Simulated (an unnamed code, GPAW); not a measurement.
# K₄BeAs₂ with GLLB-SC from a Python script

These are simulated results from GPAW 26.7.0, not measurements. The cell began as a measured structure and was relaxed with r2SCAN in plane waves (unnamed code). All runs are without spin polarisation.

The symmetry is R-3m (No. 166, trigonal); conventional cell a = 5.675 Å, c = 25.861 Å, 34.35 Å³ an atom. K has 3 As at 3.42 Å and 3 Be at 3.46 Å; K has 4 As at 3.32–3.47 Å; Be has 2 As at 2.07 Å and 6 K at 3.46 Å; As has 1 Be at 2.07 Å and 7 K at 3.32–3.47 Å.

GLLB-SC is a model potential. Its fundamental gap is the Kohn-Sham gap plus a derivative discontinuity, which the script evaluates at the band edges among the listed k points. Its total energy isn't variational and serves nothing here.

run.py reads:

```python
import json
from ase import Atoms
from gpaw import GPAW, PW, FermiDirac

atoms = Atoms(['K', 'K', 'K', 'K', 'Be', 'As', 'As'],
              cell=[[2.83745923, 1.63820785, 8.62046965], [-2.83745923, 1.63820785, 8.62046965], [0.0, -3.2764157, 8.62046965]],
              scaled_positions=[[0.376025526, 0.376025526, 0.376025526], [0.623974474, 0.623974474, 0.623974474], [0.208539032, 0.208539032, 0.208539032], [0.791460968, 0.791460968, 0.791460968], [0.0, 0.0, 0.0], [0.080021645, 0.080021645, 0.080021645], [0.919978355, 0.919978355, 0.919978355]],
              pbc=True)
calc = GPAW(mode=PW(400), xc='GLLBSC', kpts={'size': (4, 4, 4), 'gamma': True},
            occupations=FermiDirac(0.02), maxiter=100, legacy_gpaw=True, txt='gpaw.txt')
atoms.calc = calc
res = {'energy': atoms.get_potential_energy(force_consistent=True)}
res['electrons'] = calc.get_number_of_electrons()
res['k'] = calc.get_ibz_k_points().tolist()
res['levels'] = [calc.get_eigenvalues(kpt=i).tolist() for i in range(len(res['k']))]
points = [[0.0, 0.0, 0.0], [0.5, 0.5, 0.5], [0.809257, 0.190743, 0.5], [0.5, -0.190743, 0.190743], [0.5, 0.0, 0.0], [0.345371, -0.345371, 0.0], [0.654629, 0.0, 0.345371], [0.5, 0.0, 0.5], [-0.072917, 0.385417, 0.385417]]
bands = calc.fixed_density(kpts=points, symmetry='off', nbands=round(res['electrons']) // 2 + 6, convergence={'bands': -2}, txt='bands.txt')
res['points'] = [bands.get_eigenvalues(kpt=i).tolist() for i in range(len(points))]
homo, lumo = bands.get_homo_lumo()
potential = calc.hamiltonian.xc.response.calculate_discontinuity_potential(homo, lumo)
res['discontinuity'] = bands.hamiltonian.xc.response.calculate_discontinuity(potential)
json.dump(res, open('results.json', 'w'))
print('free energy (eV):', round(res['energy'], 5))
```

Command: `python run.py`.

The log gpaw.txt, trimmed of paths, versions and times, then the last line on the terminal. An iter line gives the energy in eV and the logarithms of the changes of orbitals (plane waves alone) and density (c: converged):

```
___ ___ ___ _ _ _
 |   |   |_  | | | |

 | | | | | . | | | |

 |__ |  _|___|_____|  26.7.0
 |___|_|

Input parameters:
  kpts: {gamma: True,
         size: (4, 4, 4)}
  maxiter: 100
  mode: {ecut: 400.0,
         name: pw}
  occupations: {fixmagmom: False,
                name: fermi-dirac,
                width: 0.02}
  xc: GLLBSC

System changes: positions, numbers, cell, pbc, initial_charges, initial_magmoms

Initialize ...

species:
  K:
    name:    Potassium
    Z:       19.0
    valence: 9
    core:    10
    charge:  0.0  # [|e|]
    compensation charges:
      type: gauss
      rc: 0.35  # [Å]
      lmax: 2
    cutoffs:
      filter: 1.91  # [Å]
      core: 1.27  # [Å]
    projectors
    | kind |    occ | energy [eV] | rcut [Å] |

    |------|--------|-------------|----------|

    |   3s |  2.000 |     -35.517 |    1.122 |

    |   4s |  1.000 |      -3.176 |    1.122 |

    |   3p |  6.000 |     -18.819 |    1.106 |

    |    p |        |       8.392 |    1.106 |

    |    d |        |       0.000 |    0.937 |

    Using partial waves for K as LCAO basis

  Be:
    name:    Beryllium
    Z:       4.0
    valence: 2
    core:    2
    charge:  0.0  # [|e|]
    compensation charges:
      type: gauss
      rc: 0.25  # [Å]
      lmax: 2
    cutoffs:
      filter: 1.42  # [Å]
      core: 1.84  # [Å]
    projectors
    | kind |    occ | energy [eV] | rcut [Å] |

    |------|--------|-------------|----------|

    |   2s |  2.000 |      -8.330 |    0.794 |

    |   2p |  0.000 |      -4.422 |    0.794 |

    |    s |        |      18.882 |    0.794 |

    Using partial waves for Be as LCAO basis

  As:
    name:    Arsenic
    Z:       33.0
    valence: 5
    core:    28
    charge:  0.0  # [|e|]
    compensation charges:
      type: gauss
      rc: 0.33  # [Å]
      lmax: 2
    cutoffs:
      filter: 1.87  # [Å]
      core: 2.96  # [Å]
    projectors
    | kind |    occ | energy [eV] | rcut [Å] |

    |------|--------|-------------|----------|

    |   4s |  2.000 |     -16.478 |    1.058 |

    |   4p |  3.000 |      -7.456 |    1.058 |

    |    s |        |      10.734 |    1.058 |

    |    p |        |      19.755 |    1.058 |

    |    d |        |       0.000 |    1.058 |

    Using partial waves for As as LCAO basis

Reference energy: -188752.357642  # eV

Spin-paired calculation

Convergence criteria:
 Maximum [total energy] change in last 3 cyles: 0.0005 eV / valence electron
 Maximum integral of absolute [dens]ity change: 0.0001 electrons / valence electron
 Maximum integral of absolute [eigenst]ate change: 4e-08 eV^2 / valence electron
 Maximum number of scf [iter]ations: 100
 (Square brackets indicate name in SCF output, whereas a 'c' in
 the SCF output indicates the quantity has converged.)

Symmetries present (total): 12

  ( 1  0  0)  ( 1  0  0)  ( 0  1  0)  ( 0  1  0)  ( 0  0  1)  ( 0  0  1)
  ( 0  1  0)  ( 0  0  1)  ( 1  0  0)  ( 0  0  1)  ( 1  0  0)  ( 0  1  0)
  ( 0  0  1)  ( 0  1  0)  ( 0  0  1)  ( 1  0  0)  ( 0  1  0)  ( 1  0  0)

  ( 0  0 -1)  ( 0  0 -1)  ( 0 -1  0)  ( 0 -1  0)  (-1  0  0)  (-1  0  0)
  ( 0 -1  0)  (-1  0  0)  ( 0  0 -1)  (-1  0  0)  ( 0  0 -1)  ( 0 -1  0)
  (-1  0  0)  ( 0 -1  0)  (-1  0  0)  ( 0  0 -1)  ( 0 -1  0)  ( 0  0 -1)

64 k-points: 4 x 4 x 4 Monkhorst-Pack grid + [1/8,1/8,1/8]
13 k-points in the irreducible part of the Brillouin zone
       k-points in crystal coordinates                weights
   0:     0.00000000    0.00000000    0.00000000          1/64
   1:     0.25000000    0.00000000   -0.25000000          6/64
   2:     0.25000000    0.00000000    0.00000000          6/64
   3:     0.25000000    0.25000000   -0.25000000          6/64
   4:     0.25000000    0.25000000    0.00000000          6/64
   5:     0.25000000    0.25000000    0.25000000          2/64
   6:     0.50000000    0.00000000    0.00000000          3/64
   7:     0.50000000    0.25000000   -0.25000000          6/64
   8:     0.50000000    0.25000000    0.00000000         12/64
   9:     0.50000000    0.25000000    0.25000000          6/64
          ...
  12:     0.50000000    0.50000000    0.50000000          1/64

Wave functions: Plane wave expansion
  Cutoff energy: 400.000 eV
  Number of coefficients (min, max): 4343, 4396
  Pulay-stress correction: 0.000000 eV/Ang^3 (de/decut=0.000000)
  Using FFTW library
  ScaLapack parameters: grid=1x1, blocksize=None
  Wavefunction extrapolation:
    Improved wavefunction reuse through dual PAW basis

Occupation numbers: Fermi-Dirac:
  width: 0.0200  # eV

Eigensolver
   Davidson(niter=2)

Densities:
  Coarse grid: 45*45*45 grid
  Fine grid: 90*90*90 grid
  Total Charge: 0.000000

Density mixing:
  Method: separate
  Backend: msr1
  Linear mixing parameter: 0.05
  old densities: 10
  Width of damping distribution: 1.1
  Damping of long wavelength oscillations: 20

Hamiltonian:
  XC and Coulomb potentials evaluated on a 90*90*90 grid
  Using the GLLBSC Exchange-Correlation functional
  External potential:
    NoExternalPotential

XC parameters: GLLBSC functional being used consists of
  -----------------------------------------------------------------------
  | Weight | Module     | Description                                   |

  -----------------------------------------------------------------------
  |  1.000 | SCREENING  | GGA_X_PBE_SOL with 2 nearest neighbor stencil |

  |  1.000 | RESPONSE   | eps=0.0500 eV                                 |

  |  1.000 | XC         | GGA_C_PBE_SOL with 2 nearest neighbor stencil |

  -----------------------------------------------------------------------

Total number of cores used: 1

Number of atoms: 7
Number of atomic orbitals: 32
Number of bands in calculation: 32
Number of valence electrons: 48
Bands to converge: occupied

... initialized

Initializing position-dependent things.

Density initialized from atomic densities
Creating initial wave functions:
  32 bands from LCAO basis set
Positions:
   0 K      0.000000    0.000000    9.724550    ( 0.0000,  0.0000,  0.0000)
   1 K     -0.000000    0.000000   16.136859    ( 0.0000,  0.0000,  0.0000)
   2 K     -0.000000   -0.000000    5.393113    ( 0.0000,  0.0000,  0.0000)
   3 K      0.000000   -0.000000   20.468296    ( 0.0000,  0.0000,  0.0000)
   4 Be     0.000000    0.000000    0.000000    ( 0.0000,  0.0000,  0.0000)
   5 As    -0.000000    0.000000    2.069472    ( 0.0000,  0.0000,  0.0000)
   6 As     0.000000    0.000000   23.791936    ( 0.0000,  0.0000,  0.0000)

Unit cell:
           periodic     x           y           z      points  spacing
  1. axis:    yes    2.837459    1.638208    8.620470    45     0.1073
  2. axis:    yes   -2.837459    1.638208    8.620470    45     0.1073
  3. axis:    yes    0.000000   -3.276416    8.620470    45     0.1073

  Lengths:   9.222115   9.222115   9.222115
  Angles:   35.838931  35.838931  35.838931

Effective grid spacing dv^(1/3) = 0.1382

iter:   1   -30.433861
iter:   2   -27.855198   -1.15  -1.06
iter:   3   -25.429873   -0.74  -1.02
iter:   4   -23.933666   -1.44  -0.99
iter:   5   -23.014471   -2.02  -1.01
iter:   6   -22.196040   -1.64  -1.17
iter:   7   -22.117244   -2.59  -1.75
iter:   8   -21.970162   -3.16  -1.85
iter:   9   -22.030824   -3.02  -1.70
iter:  10   -22.033840   -3.70  -2.14
iter:  11   -22.033106c  -3.96  -2.37
iter:  12   -22.046307c  -4.51  -2.80
iter:  13   -22.047031c  -5.32  -3.66
iter:  14   -22.045784c  -6.37  -3.99
iter:  15   -22.045509c  -7.28  -4.54c
iter:  16   -22.045468c  -8.08c -5.12c

Converged after 16 iterations.

Energy contributions relative to reference atoms: (reference = -188752.357642)

Kinetic:        +38.605502
Potential:      -27.038559
External:        +0.000000
XC:             -30.946687
Entropy (-ST):   -0.000000
Local:           -2.665723
SIC:             +0.000000
--------------------------
Free energy:    -22.045468
Extrapolated:   -22.045468

GLLBSC response reference energy: 1.02509 eV (from HOMO)

Showing only first 2 kpts
 Kpt  Band  Eigenvalues  Occupancy
  0    22      1.00879    2.00000
  0    23      1.00882    2.00000
  0    24      2.93083    0.00000
  0    25      4.65833    0.00000

  1    22      0.68907    2.00000
  1    23      0.88888    2.00000
  1    24      3.75702    0.00000
  1    25      4.49710    0.00000

Fermi level: 2.54261

Gap: 1.906 eV
Transition (v -> c):
  (s=0, k=10, n=23, [0.50, 0.50, 0.00]) -> (s=0, k=0, n=24, [0.00, 0.00, 0.00])
Direct/indirect transitions are different
Direct gap: 1.922 eV
Transition at: (s=0, k=0, n=23, [0.00, 0.00, 0.00])

free energy (eV): -22.04547
```

The gap in the log is over the mesh alone; results.json adds the listed points. GLLB-SC gives a gap of 3.04 eV (1.906 eV Kohn-Sham over the listed points plus 1.133 eV discontinuity). On the same cell, plane-wave PBE (unnamed code, 6×6×6 k points and the special points) gives a gap of 0.93 eV and r2SCAN a gap of 1.32 eV; on shared hosts these took about 17 and 40 core-seconds on the 7-atom cell. Semilocal gaps usually lie below measured ones.

The runs are scalar-relativistic, without spin-orbit coupling.
